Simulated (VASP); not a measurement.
InP:

```xyz
4
Lattice="4.1681 0.0000 0.0000 -2.0841 3.6097 0.0000 0.0000 0.0000 6.8400" Properties=species:S:1:pos:R:3 pbc="T T T"
In    2.0841    1.2032    3.4213
In    0.0000    2.4065    0.0013
P     2.0841    1.2032    5.9837
P     0.0000    2.4065    2.5637
```

Measurements of this composition are mostly on another form, of space group No. 216.

```yaml
Program: VASP 6.6.1
Task: relaxation of cell and atoms
Functional: RPBE
Potentials_or_basis: VASP PAW PBE potentials, release 64 (In_d, P)
Cutoff: 600 eV
k_mesh: 12 × 12 × 6
Occupations: gaussian, width 0.02 eV
Spin: no spin polarisation
```

At the start: pressure 3.5 GPa; volume 25.73 Å³/atom.

Q: How do energy, volume and symmetry change on relaxing?

A: Over 6 steps the energy falls by 15.3 meV/atom and the volume is 27.21 Å³/atom (+5.8 %); space group P6_3mc (No. 186, to 0.05 Å).

The path:
```tsv
step	energy change (eV)	largest force (eV/Å)	pressure (GPa)	volume (Å³)
1	0.0000	0.0012	3.48	102.91
2	-0.0512	0.0158	-1.21	111.47
3	-0.0613	0.0118	0.01	108.86
4	-0.0613	0.0120	-0.05	108.98
5	-0.0614	0.0050	0.01	108.85
6	-0.0614	0.0045	0.02	108.85
```

Final structure:
```
CELL_PARAMETERS angstrom
4.24678 0.00000 0.00000
-2.12339 3.67782 0.00000
0.00000 0.00000 6.96887
ATOMIC_POSITIONS crystal
In 0.66667 0.33333 0.50011
In 0.33333 0.66667 0.00011
P 0.66667 0.33333 0.87489
P 0.33333 0.66667 0.37489
```

Caveat: the PAW data sets were made with another functional, which shifts forces and pressure a little.

The RPBE cell relaxation behind this (4 atoms in its input) took 5.6 min of wall time on one MPI rank of Intel Xeon 6975P-C (Granite Rapids). Command: `mpirun -np 1 vasp_std > vasp.out`. The host was shared with other jobs.
